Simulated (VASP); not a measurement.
# Ga2AsP (R3m) in VASP: single point with PBE

Aim: the single point of Ga2AsP with PBE.

Everything below comes from runs of VASP 6.6.1. Logs are shortened: lines on timing, memory, paths and dates and some standing lists are left out, and cuts for length are marked.

**1. Starting point**

Symmetry: R3m, No. 160, trigonal system. The conventional cell has a = 3.930 Å, b = 3.930 Å, c = 19.252 Å, α = 90.00°, β = 90.00°, γ = 120.00°. Around Ga (site symmetry 3m) lie 3 P at 2.39 Å and 1 As at 2.45 Å. Ga (site symmetry 3m) is surrounded by 1 P at 2.36 Å and 3 As at 2.42 Å. P (site symmetry 3m) is surrounded by 4 Ga at 2.36 to 2.39 Å. As (site symmetry 3m) is surrounded by 4 Ga at 2.42 to 2.45 Å.

The cell comes from a database or a generator and needn't be the stable form of this composition.

**2. Single point, PBE**

File INCAR:

```
  PREC = Accurate
  ENCUT = 520
  EDIFF = 1E-6
  ISMEAR = 0
  SIGMA = 0.1
  LREAL = F
  LASPH = T
  NELM = 100
  ALGO = Normal
  ISIF = 2
  LWAVE = F
  LCHARG = F
  GGA = PE
  NBANDS = 26
```

File KPOINTS:

```
regular mesh
0
Gamma
  6 6 6
```

File POSCAR:

```
Ga2AsP
1.0
    1.9651094380      1.1345564630      6.4172648725
   -1.9651094380      1.1345564630      6.4172648725
    0.0000000000     -2.2691129261      6.4172648725
Ga P As
2 1 1
Direct
    0.9975557000      0.9975557000      0.9975557000
    0.5024910400      0.5024910400      0.5024910400
    0.6250197800      0.6250197800      0.6250197800
    0.1249334700      0.1249334700      0.1249334700
```

Potentials or basis: VASP PAW PBE potentials, release 64 (Ga_d, P, As).

On the command line:

```sh
$ cat potpaw_PBE.64/Ga_d/POTCAR potpaw_PBE.64/P/POTCAR potpaw_PBE.64/As/POTCAR > POTCAR
$ mpirun -np 1 vasp_std > vasp.out
```

OUTCAR:

```text
PREC = Accurate
   ENCUT = 520
   EDIFF = 1E-6
   ISMEAR = 0
   LREAL = F
   LASPH = T
   NELM = 100
   ISIF = 2
   GGA = PE

 ion  position               nearest neighbor table
   1  0.998  0.998  0.998-   3 2.39   3 2.39   3 2.39   4 2.45
   2  0.502  0.502  0.502-   3 2.36   4 2.42   4 2.42   4 2.42
   3  0.625  0.625  0.625-   2 2.36   1 2.39   1 2.39   1 2.39
   4  0.125  0.125  0.125-   2 2.42   2 2.42   2 2.42   1 2.45

  LATTYP: Found a trigonal (rhomboedric) cell.
 ALAT       =     6.8066263240
 COS(alpha) =     0.8332984413

  Lattice vectors:

 A1 = (   1.9651094380,   1.1345564630,   6.4172648725)
 A2 = (  -1.9651094380,   1.1345564630,   6.4172648725)
 A3 = (   0.0000000000,  -2.2691129261,   6.4172648725)

Analysis of symmetry for initial positions (statically):
=====================================================================
 Subroutine PRICEL returns:
 Original cell was already a primitive cell.

 Routine SETGRP: Setting up the symmetry group for a
 trigonal (rhombohedral) supercell.

 Subroutine GETGRP returns: Found  6 space group operations
 (whereof  6 operations were pure point group operations)
 out of a pool of 12 trial point group operations.

The static configuration has the point symmetry C_3v.

Analysis of symmetry for dynamics (positions and initial velocities):
=====================================================================
 Subroutine PRICEL returns:
 Original cell was already a primitive cell.

 Routine SETGRP: Setting up the symmetry group for a
 trigonal (rhombohedral) supercell.

 Subroutine GETGRP returns: Found  6 space group operations
 (whereof  6 operations were pure point group operations)
 out of a pool of 12 trial point group operations.

The dynamic configuration has the point symmetry C_3v.

 Subroutine INISYM returns: Found  6 space group operations
 (whereof  6 operations are pure point group operations),
 and found     1 'primitive' translations

----------------------------------------------------------------------------------------

                                     Primitive cell

  volume of cell :      85.8448

  direct lattice vectors                    reciprocal lattice vectors
     1.965109438  1.134556463  6.417264872     0.254438756  0.146900284  0.051943209
    -1.965109438  1.134556463  6.417264872    -0.254438756  0.146900284  0.051943209
     0.000000000 -2.269112926  6.417264872     0.000000000 -0.293800568  0.051943209

  length of vectors
     6.806626324  6.806626324  6.806626324     0.298356952  0.298356952  0.298356952

  position of ions in fractional coordinates (direct lattice)
     0.997555700  0.997555700  0.997555700
     0.502491040  0.502491040  0.502491040
     0.625019780  0.625019780  0.625019780
     0.124933470  0.124933470  0.124933470

  ion indices of the primitive-cell ions
   primitive index   ion index
                 1           1
                 2           2
                 3           3
                 4           4

----------------------------------------------------------------------------------------

 KPOINTS: regular mesh

Automatic generation of k-mesh.
 Grid dimensions read from file:
 generate k-points for:    6    6    6

 Generating k-lattice:

  Cartesian coordinates                     Fractional coordinates (reciprocal lattice)
     0.042406459  0.024483381  0.008657202     0.166666667 -0.000000000  0.000000000
    -0.042406459  0.024483381  0.008657202    -0.000000000  0.166666667  0.000000000
     0.000000000 -0.048966761  0.008657202    -0.000000000 -0.000000000  0.166666667

  Length of vectors
     0.049726159  0.049726159  0.049726159

  Shift w.r.t. Gamma in fractional coordinates (k-lattice)
     0.000000000  0.000000000  0.000000000

 Subroutine IBZKPT returns following result:
 ===========================================

 Found     32 irreducible k-points:

 Following reciprocal coordinates:
            Coordinates               Weight
  0.000000  0.000000  0.000000      1.000000
  0.166667  0.000000 -0.000000      6.000000
  0.333333  0.000000  0.000000      6.000000
  0.500000 -0.000000  0.000000      3.000000
  0.166667  0.166667 -0.000000      6.000000
  0.333333  0.166667  0.000000     12.000000
[... 16 lines left out ...]
  0.500000  0.500000  0.166667      6.000000
 -0.333333  0.500000  0.166667     12.000000
 [... further k-points ...]
   k-points           NKPTS =     32   k-points in BZ     NKDIM =     32   number of bands    NBANDS=     26
   number of dos      NEDOS =    301   number of ions     NIONS =      4
   total plane-waves  NPLWV = 157464
   dimension x,y,z NGX =    54 NGY =   54 NGZ =   54
   dimension x,y,z NGXF=   108 NGYF=  108 NGZF=  108
   ions per type =               2   1   1
   NGX,Y,Z   is equivalent  to a cutoff of  13.19, 13.19, 13.19 a.u.
   NGXF,Y,Z  is equivalent  to a cutoff of  26.38, 26.38, 26.38 a.u.
 SYSTEM =  unknown system
   PREC   = accura    normal or accurate (medium, high low for compatibility)
   ISTART =      0    job   : 0-new  1-cont  2-samecut
   ICHARG =      2    charge: 1-file 2-atom 10-const
   ISPIN  =      1    spin polarized calculation?
   LNONCOLLINEAR =      F non collinear calculations
   LSORBIT =      F    spin-orbit coupling
   LASPH  =      T    aspherical Exc in radial PAW
   ENCUT  =  520.0 eV  38.22 Ry    6.18 a.u.  12.66 12.66 12.66*2*pi/ulx,y,z
   NELM   =    100;   NELMIN=  2; NELMDL= -5     # of ELM steps
   EDIFF  = 0.1E-05   stopping-criterion for ELM
   LREAL  =      F    real-space projection
   EDIFFG = 0.1E-04   stopping-criterion for IOM
   NSW    =      0    number of steps for IOM
   IBRION =     -1    ionic relax: 0-MD 1-quasi-New 2-CG
   NFREE  =      0    steps in history (QN), initial steepest desc. (CG)
   ISIF   =      2    stress and relaxation
   ISYM   =      2    0-nonsym 1-usesym 2-fastsym
   POTIM  = 0.5000    time-step for ionic-motion
   TEBEG  =    0.0;   TEEND  =   0.0 temperature during run
   PSTRESS=    0.0 pullay stress
   NELECT =      36.0000    total number of electrons
   NUPDOWN=      -1.0000    fix difference up-down
   EMIN   =  10.00;   EMAX   =-10.00  energy-range for DOS
   EFERMI =   0.00;   METHOD = LEGACY
   ISMEAR =     0;   SIGMA  =   0.10  broadening in eV -4-tet -1-fermi 0-gaus
   EFERMI_NEDOS =   21; number of points for ismear=-14 and -15
   IALGO  =     38    algorithm
   IMIX   =      4    mixing-type and parameters
     AMIX     =   0.40;   BMIX     =  1.00
     AMIX_MAG =   1.60;   BMIX_MAG =  1.00
  volume/ion in A,a.u.               =      21.46       144.83
  Fermi-wavevector in a.u.,A,eV,Ry     =   1.225381  2.315633 20.429929  1.501557
  Thomas-Fermi vector in A             =   2.360421
   LORBIT       =      0    0 simple, 1 ext, 2 COOP (PROOUT), +10 PAW based schemes
   GGA     = PE    functional components
   LHFCALC =     F    Hartree Fock is set to
   AEXX    =    0.0000 exact exchange contribution
   IVDW    =     0    specifies the selected vdW correction
   LEPSILON=     F    determine dielectric tensor
   LRPA    =     F    only Hartree local field effects (RPA)
 non-spin polarized calculation
 Gauss-broadening in eV      SIGMA  =   0.10
  energy-cutoff  :      520.00
  volume of cell :       85.84
 maximum number of plane-waves:      2340
 NGX is ok and might be reduce to    54
   NGX = 25   NGY = 25   NGZ = 25

 number of electron      36.0000004 magnetization

 Free energy of the ion-electron system (eV)
  ---------------------------------------------------
  ext. energy  EPLUGINS =         0.00000000
  ---------------------------------------------------
  free energy    TOTEN  =       -17.31174797 eV

  energy without entropy =      -17.31174797  energy(sigma->0) =      -17.31174797

 E-fermi :   4.8186     XC(G=0):  -9.6943

 val. band max:        4.3418766459   @ k =   0.0000   0.0000   0.0000
 cond. band min:       5.3322829962   @ k =   0.0000   0.0000   0.0000
 fundamental gap:      0.9904063503
 Fermi energy:         4.8186191913

 k-point     1 :       0.0000    0.0000    0.0000
  band No.  band energies     occupation
      1     -10.5562      2.00000
      2     -10.4925      2.00000
      3     -10.4925      2.00000
      4     -10.4221      2.00000
      5     -10.4221      2.00000
      6     -10.3960      2.00000
[... 18 lines left out ...]
     25       8.9680      0.00000
     26      12.2112      0.00000

 k-point     2 :       0.1667    0.0000   -0.0000
  band No.  band energies     occupation
      1     -10.5568      2.00000
      2     -10.5024      2.00000
      3     -10.4846      2.00000
      4     -10.4258      2.00000
      5     -10.4198      2.00000
      6     -10.3970      2.00000
[... 18 lines left out ...]
     25       9.8867      0.00000
     26      12.3012      0.00000

 k-point     3 :       0.3333    0.0000    0.0000
  band No.  band energies     occupation
      1     -10.5672      2.00000
      2     -10.5152      2.00000
      3     -10.4709      2.00000
      4     -10.4323      2.00000
      5     -10.4130      2.00000
      6     -10.4095      2.00000
[... 18 lines left out ...]
     25      11.5040      0.00000
     26      11.8504      0.00000

 k-point     4 :       0.5000   -0.0000    0.0000
  band No.  band energies     occupation
      1     -10.5759      2.00000
      2     -10.5198      2.00000
      3     -10.4655      2.00000
      4     -10.4362      2.00000
      5     -10.4146      2.00000
      6     -10.4083      2.00000
[... 18 lines left out ...]
     25      11.0684      0.00000
     26      11.4400      0.00000

 k-point     5 :       0.1667    0.1667   -0.0000
  band No.  band energies     occupation
      1     -10.5570      2.00000
      2     -10.5021      2.00000
      3     -10.4849      2.00000
      4     -10.4255      2.00000
      5     -10.4201      2.00000
      6     -10.3973      2.00000
[... 18 lines left out ...]
     25      10.0746      0.00000
     26      11.4248      0.00000

 k-point     6 :       0.3333    0.1667    0.0000
  band No.  band energies     occupation
      1     -10.5624      2.00000
      2     -10.5139      2.00000
      3     -10.4755      2.00000
      4     -10.4293      2.00000
      5     -10.4177      2.00000
      6     -10.4030      2.00000
[... 427 lines left out ...]
 k-point    21 :      -0.3333    0.3333    0.1667
  band No.  band energies     occupation
      1     -10.5724      2.00000
      2     -10.5249      2.00000
      3     -10.4688      2.00000
      4     -10.4330      2.00000
      5     -10.4153      2.00000
      6     -10.4050      2.00000
[... 18 lines left out ...]
     25      11.5349      0.00000
     26      12.7357      0.00000

 k-point    22 :      -0.1667    0.3333    0.1667
  band No.  band energies     occupation
      1     -10.5729      2.00000
      2     -10.5226      2.00000
      3     -10.4701      2.00000
      4     -10.4326      2.00000
      5     -10.4146      2.00000
      6     -10.4067      2.00000
[... 18 lines left out ...]
     25      11.6466      0.00000
     26      11.9150      0.00000

 k-point    23 :       0.5000    0.5000    0.1667
  band No.  band energies     occupation
      1     -10.5708      2.00000
      2     -10.5185      2.00000
      3     -10.4719      2.00000
      4     -10.4352      2.00000
      5     -10.4137      2.00000
      6     -10.4043      2.00000
[... 18 lines left out ...]
     25      12.5670      0.00000
     26      12.5673      0.00000

 k-point    24 :      -0.3333    0.5000    0.1667
  band No.  band energies     occupation
      1     -10.5740      2.00000
      2     -10.5261      2.00000
      3     -10.4693      2.00000
      4     -10.4337      2.00000
      5     -10.4154      2.00000
      6     -10.4030      2.00000
[... 18 lines left out ...]
     25      12.1582      0.00000
     26      12.7174      0.00000

 [... further k-points ...]

------------------------ aborting loop because EDIFF is reached ----------------------------------------

  FORCE on cell =-STRESS in cart. coord.  units (eV):
  Direction    XX          YY          ZZ          XY          YZ          ZX
  --------------------------------------------------------------------------------------
  -------------------------------------------------------------------------------------
  Total        1.4929881      1.4929881      1.4534030      0.0000000     -0.0000000      0.0000000
  in kB       27.8646029     27.8646029     27.1258009      0.0000000     -0.0000000      0.0000000
  external PRESSURE =      27.6183356 kB  Pullay stress =       0.0000000 kB

 VOLUME and BASIS-vectors are now :
 -----------------------------------------------------------------------------
  energy-cutoff  :      520.00
  volume of cell :       85.84
      direct lattice vectors                 reciprocal lattice vectors
     1.965109438  1.134556463  6.417264872     0.254438756  0.146900284  0.051943209
    -1.965109438  1.134556463  6.417264872    -0.254438756  0.146900284  0.051943209
     0.000000000 -2.269112926  6.417264872     0.000000000 -0.293800568  0.051943209

 POSITION                                       TOTAL-FORCE (eV/Angst)
 -----------------------------------------------------------------------------------
      0.00000     -0.00000     19.20474         0.000000      0.000000     -0.044534
      0.00000     -0.00000      9.67385         0.000000     -0.000000      0.051165
      0.00000     -0.00000     12.03275         0.000000     -0.000000      0.029968
      0.00000     -0.00000      2.40519         0.000000      0.000000     -0.036598
 -----------------------------------------------------------------------------------
    total drift:                                0.000000     -0.000000      0.000042

  FREE ENERGIE OF THE ION-ELECTRON SYSTEM (eV)
  ---------------------------------------------------
  free  energy   TOTEN  =       -17.3117479714 eV

  energy  without entropy=      -17.3117479714  energy(sigma->0) =      -17.31174797
```

Run time: 5 min. Hardware: 1 thread of AMD EPYC 7R43 (Zen 3), shared host; peak memory 0.38 GiB.

What came out:

```yaml
Free_energy: -17.3117 eV
Pressure: 2.8 GPa
Largest_force: 0.051 eV/Å
Band_gap_on_the_k_mesh: 0.99 eV, direct
```

Forces on the atoms (eV/Å):
```
Ga   0.000  0.000 -0.045
Ga   0.000  0.000  0.051
P    0.000  0.000  0.030
As   0.000  0.000 -0.037
```

A k mesh can miss the band edges. As with any semilocal functional, this PBE gap is likely too small.
